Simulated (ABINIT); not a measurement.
# Sn (Fd-3m) in ABINIT: further runs

The runs below take Sn through equation of state, with PBE, PBEsol.

All numbers are computed with ABINIT 10.8.3 (patched build); they aren't measurements. Logs are shortened: lines on timing, memory, paths and dates and some standing lists are left out, and cuts for length are marked. The log counts tension as positive stress, the text compression.

## (1) The crystal as given

It takes space group Fd-3m (No. 227, cubic). Conventional cell: a = 6.467 Å, b = 6.467 Å, c = 6.467 Å, α = 90.00°, β = 90.00°, γ = 90.00°. Around Sn (site symmetry -43m) lie 4 Sn at 2.80 Å.

This isn't the form of Sn at room conditions, which is tetragonal (white tin).

## (2) Equation of state, PBE

run.abi

```
# Datasets: one volume each
ndtset 7
getwfk -1
scalecart1 3*0.9795861087
scalecart2 3*0.9864848297
scalecart3 3*0.9932883884
scalecart4 3*1.0000000000
scalecart5 3*1.0066227096
scalecart6 3*1.0131594038
scalecart7 3*1.0196128224

# Pseudopotentials
pp_dirpath "./"
pseudos "Sn.GGA_PBE-JTH.xml"

# Structure
acell 3*1.0 Angstrom
rprim
     0.0000000000     3.2333428000     3.2333428000
     3.2333428000     0.0000000000     3.2333428000
     3.2333428000     3.2333428000     0.0000000000
ntypat 1
znucl 50
natom 2
typat 1 1
xred
     0.7500000000     0.7500000000     0.7500000000
     0.5000000000     0.5000000000     0.5000000000

# Plane-wave basis
ecut 22.0
pawecutdg 44.0
pawxcdev 0

# k points
kptopt 1
ngkpt 7 7 7
nshiftk 1
shiftk 0.0 0.0 0.0

# Exchange and correlation
ixc 11

# Bands and occupations
nband 18
occopt 3
tsmear 0.05 eV

# SCF cycle
nstep 100
tolvrs 1.0e-9

# Output
iomode 3
prtwf 1
prtden 0
prteig 0
prtebands 0
```

Potentials or basis: JTH PAW PBE v2.0.

Started as:

```console
abinit run.abi > log 2>&1
```

run.abo:

```text
.Version 10.8.3 of ABINIT
 DATASET    1 : space group Fd -3 m (#227); Bravais cF (face-center cubic)
================================================================================
 Values of the parameters that define the memory need for DATASET  1.
     intxc =       0    ionmov =       0      iscf =      17    lmnmax =      18
     lnmax =       6     mgfft =      36  mpssoang =       3    mqgrid =    3001
     natom =       2  nloc_mem =       2    nspden =       1   nspinor =       1
    nsppol =       1      nsym =      48    n1xccc =       1    ntypat =       1
    occopt =       3   xclevel =       2
       mpw =        2129          nfft =       46656          nkpt =          20
 PAW method is used; the additional fine FFT grid is defined by:
   mgfftf=        54    nfftf =    157464
================================================================================
================================================================================
[... 71 lines left out ...]
 DATASET    7 : space group Fd -3 m (#227); Bravais cF (face-center cubic)
================================================================================
 Values of the parameters that define the memory need for DATASET  7.
     intxc =       0    ionmov =       0      iscf =      17    lmnmax =      18
     lnmax =       6     mgfft =      40  mpssoang =       3    mqgrid =    3001
     natom =       2  nloc_mem =       2    nspden =       1   nspinor =       1
    nsppol =       1      nsym =      48    n1xccc =       1    ntypat =       1
    occopt =       3   xclevel =       2
       mpw =        2400          nfft =       64000          nkpt =          20
 PAW method is used; the additional fine FFT grid is defined by:
   mgfftf=        54    nfftf =    157464
================================================================================
================================================================================

--------------------------------------------------------------------------------
------------- Echo of variables that govern the present computation ------------
--------------------------------------------------------------------------------
 -outvars: echo values of preprocessed input variables --------
            acell      1.8897261259E+00  1.8897261259E+00  1.8897261259E+00 Bohr
              amu      1.18710000E+02
             ecut      2.20000000E+01 Hartree
           getwfk          -1
              ixc          11
           jdtset        1    2    3    4    5    6    7
         kptrlatt        7    0    0      0    7    0      0    0    7
          kptrlen1     5.92524448E+01
          kptrlen2     5.96697293E+01
          kptrlen3     6.00812576E+01
          kptrlen4     6.04872244E+01
          kptrlen5     6.08878137E+01
[... 130 lines left out ...]
- pspini: atom type   1  psp file is ./Sn.GGA_PBE-JTH.xml
 Pseudopotential format is: paw10
 basis_size (lnmax)=  6 (lmn_size= 18), orbitals=   0   0   1   1   2   2
 Spheres core radius: rc_sph= 2.51086398
 Shapefunction is BESSEL type: shapef(r,l)=aa(1,l)*jl(q(1,l)*r)+aa(2,l)*jl(q(2,l)*r)
 Radius for shape functions =  1.40702157
 Compensation charge density is not taken into account in XC energy/potential

   1.44039359E+03                                ecore*ucvol(ha*bohr**3)
--------------------------------------------------------------------------------

================================================================================

--- !BeginCycle
iteration_state: {dtset: 1, }
solver: {iscf: 17, nstep: 100, nline: 4, wfoptalg: 10, }
tolerances: {tolvrs: 1.00E-09, }
...
[... 353 lines left out ...]
 getcut: wavevector=  0.0000  0.0000  0.0000  ngfft=  40  40  40
         ecut(hartree)=     22.000   => boxcut(ratio)=   2.20720

 getcut : COMMENT -
  Note that boxcut > 2.2 ; recall that boxcut=Gcut(box)/Gcut(sphere) = 2
  is sufficient for exact treatment of convolution.
  Such a large boxcut is a waste : you could raise ecut
  e.g. ecut=   26.794632 Hartrees makes boxcut=2

 Fine grid specifications (used for densities):

 getcut: wavevector=  0.0000  0.0000  0.0000  ngfft=  54  54  54
         ecut(hartree)=     44.000   => boxcut(ratio)=   2.10771
--------------------------------------------------------------------------------
[... 886 lines left out ...]
-Cartesian components of stress tensor (GPa)         [Pressure=  1.0786E+00 GPa]
- sigma(1 1)= -1.07855061E+00  sigma(3 2)=  0.00000000E+00
- sigma(2 2)= -1.07855061E+00  sigma(3 1)=  0.00000000E+00
- sigma(3 3)= -1.07855061E+00  sigma(2 1)=  0.00000000E+00

== END DATASET(S) ==============================================================
================================================================================

 -outvars: echo values of variables after computation  --------
            acell      1.8897261259E+00  1.8897261259E+00  1.8897261259E+00 Bohr
           etotal1    -1.3941998269E+02
           etotal2    -1.3942212609E+02
           etotal3    -1.3942386299E+02
           etotal4    -1.3942523322E+02
           etotal5    -1.3942627122E+02
           etotal6    -1.3942701077E+02
           etotal7    -1.3942747963E+02
            fcart1     5.6233603224E-29 -7.8727044513E-29 -1.1246720645E-29
                      -5.6233603224E-29  7.8727044513E-29  1.1246720645E-29
            fcart2    -2.0940130642E-30  6.9800435472E-31 -2.0242126287E-29
                       2.0940130642E-30 -6.9800435472E-31  2.0242126287E-29
            fcart3    -4.9912081409E-29  5.5457868232E-30  3.8820507762E-29
                       4.9912081409E-29 -5.5457868232E-30 -3.8820507762E-29
            fcart4    -3.3051393936E-29 -1.1017131312E-29  5.5085656560E-29
                       3.3051393936E-29  1.1017131312E-29 -5.5085656560E-29
            fcart5     7.6612536602E-29  1.0944648086E-29 -5.4723240430E-29
                      -7.6612536602E-29 -1.0944648086E-29  5.4723240430E-29
[... 38 lines left out ...]
                       0.0000000000E+00  0.0000000000E+00  0.0000000000E+00
           xangst1     4.7510065373E+00  4.7510065373E+00  4.7510065373E+00
                       3.1673376915E+00  3.1673376915E+00  3.1673376915E+00
           xangst2     4.7844654321E+00  4.7844654321E+00  4.7844654321E+00
                       3.1896436214E+00  3.1896436214E+00  3.1896436214E+00
           xangst3     4.8174627884E+00  4.8174627884E+00  4.8174627884E+00
                       3.2116418590E+00  3.2116418590E+00  3.2116418590E+00
           xangst4     4.8500142000E+00  4.8500142000E+00  4.8500142000E+00
                       3.2333428000E+00  3.2333428000E+00  3.2333428000E+00
           xangst5     4.8821344356E+00  4.8821344356E+00  4.8821344356E+00
                       3.2547562904E+00  3.2547562904E+00  3.2547562904E+00
           xangst6     4.9138374953E+00  4.9138374953E+00  4.9138374953E+00
                       3.2758916635E+00  3.2758916635E+00  3.2758916635E+00
           xangst7     4.9451366671E+00  4.9451366671E+00  4.9451366671E+00
                       3.2967577781E+00  3.2967577781E+00  3.2967577781E+00
             xred      7.5000000000E-01  7.5000000000E-01  7.5000000000E-01
                       5.0000000000E-01  5.0000000000E-01  5.0000000000E-01
 Calculation completed.
```

It took 2.4 min on 1 thread of Arm Neoverse V2, shared host; peak memory 0.17 GiB.

Results:

```yaml
Equilibrium_volume: "36.85 Å³/atom (rough: see the caveat)"
Bulk_modulus: 37 GPa (rough)
```

Energy against volume, from the lowest point:
```csv
volume (Å³/atom),energy (meV/atom)
31.775,102.00
32.451,72.84
33.127,49.21
33.803,30.56
34.479,16.44
35.155,6.38
35.831,0.00
```

Caveat: pressures at fixed basis lie under the slope of the energies; the minimum lies near or beyond the end of the volumes run.

## (3) Equation of state, PBEsol

run.abi

```
# Datasets: one volume each
ndtset 7
getwfk -1
scalecart1 3*0.9795861087
scalecart2 3*0.9864848297
scalecart3 3*0.9932883884
scalecart4 3*1.0000000000
scalecart5 3*1.0066227096
scalecart6 3*1.0131594038
scalecart7 3*1.0196128224

# Pseudopotentials
pp_dirpath "./"
pseudos "Sn.upf"

# Structure
acell 4.5726372396 4.5726372396 4.5726372396 Angstrom
rprim
     0.0000000000     0.7071067812     0.7071067812
     0.7071067812     0.0000000000     0.7071067812
     0.7071067812     0.7071067812     0.0000000000
ntypat 1
znucl 50
natom 2
typat 1 1
xred
     0.7500000000     0.7500000000     0.7500000000
     0.5000000000     0.5000000000     0.5000000000

# Plane-wave basis
ecut 36.0

# k points
kptopt 1
ngkpt 7 7 7
nshiftk 1
shiftk 0.0 0.0 0.0

# Exchange and correlation
ixc -116133

# Bands and occupations
nband 18
occopt 3
tsmear 0.05 eV

# SCF cycle
nstep 100
tolvrs 1.0e-10

# Output
iomode 3
prtwf 1
prtden 0
prteig 0
prtebands 0
enunit 2
```

Potentials or basis: PseudoDojo NC SR PBEsol v0.4.1 standard.

Started as:

```console
abinit run.abi > log 2>&1
```

run.abo:

```text
.Version 10.8.3 of ABINIT
 DATASET    1 : space group Fd -3 m (#227); Bravais cF (face-center cubic)
================================================================================
 Values of the parameters that define the memory need for DATASET  1.
     intxc =       0    ionmov =       0      iscf =       7    lmnmax =       6
     lnmax =       6     mgfft =      48  mpssoang =       3    mqgrid =    3001
     natom =       2  nloc_mem =       1    nspden =       1   nspinor =       1
    nsppol =       1      nsym =      48    n1xccc =    2501    ntypat =       1
    occopt =       3   xclevel =       2
       mpw =        4456          nfft =      110592          nkpt =          20
================================================================================
================================================================================
[... 61 lines left out ...]
 DATASET    7 : space group Fd -3 m (#227); Bravais cF (face-center cubic)
================================================================================
[... 1243 lines left out ...]
                       4.4068525247E-29 -4.4068525247E-29 -4.4068525247E-29
            fcart5     2.1889296172E-29  6.5667888515E-29 -1.5322507320E-28
                      -2.1889296172E-29 -6.5667888515E-29  1.5322507320E-28
[... 38 lines left out ...]
                       0.0000000000E+00  0.0000000000E+00  0.0000000000E+00
           xangst1     4.7510065374E+00  4.7510065374E+00  4.7510065374E+00
                       3.1673376916E+00  3.1673376916E+00  3.1673376916E+00
           xangst2     4.7844654323E+00  4.7844654323E+00  4.7844654323E+00
                       3.1896436215E+00  3.1896436215E+00  3.1896436215E+00
           xangst3     4.8174627886E+00  4.8174627886E+00  4.8174627886E+00
                       3.2116418590E+00  3.2116418590E+00  3.2116418590E+00
           xangst4     4.8500142001E+00  4.8500142001E+00  4.8500142001E+00
                       3.2333428001E+00  3.2333428001E+00  3.2333428001E+00
           xangst5     4.8821344357E+00  4.8821344357E+00  4.8821344357E+00
                       3.2547562905E+00  3.2547562905E+00  3.2547562905E+00
           xangst6     4.9138374954E+00  4.9138374954E+00  4.9138374954E+00
                       3.2758916636E+00  3.2758916636E+00  3.2758916636E+00
           xangst7     4.9451366673E+00  4.9451366673E+00  4.9451366673E+00
                       3.2967577782E+00  3.2967577782E+00  3.2967577782E+00
             xred      7.5000000000E-01  7.5000000000E-01  7.5000000000E-01
                       5.0000000000E-01  5.0000000000E-01  5.0000000000E-01
 Calculation completed.
```

Wall time 4.3 min (1 thread of Arm Neoverse V2, shared host); peak memory 0.14 GiB.

Results:

* Equilibrium volume: 35.08 Å³/atom
* Bulk modulus: 41 GPa
* Pressure derivative of the bulk modulus: 5.0

Energy against volume, from the lowest point:
| volume (Å³/atom) | energy (meV/atom) |
| --- | --- |
| 31.775 | 48.78 |
| 32.451 | 29.57 |
| 33.127 | 15.62 |
| 33.803 | 6.38 |
| 34.479 | 1.33 |
| 35.155 | 0.00 |
| 35.831 | 1.97 |

Caveat: pressures at fixed basis lie under the slope of the energies. Zero-point motion and thermal expansion aren't in these numbers.
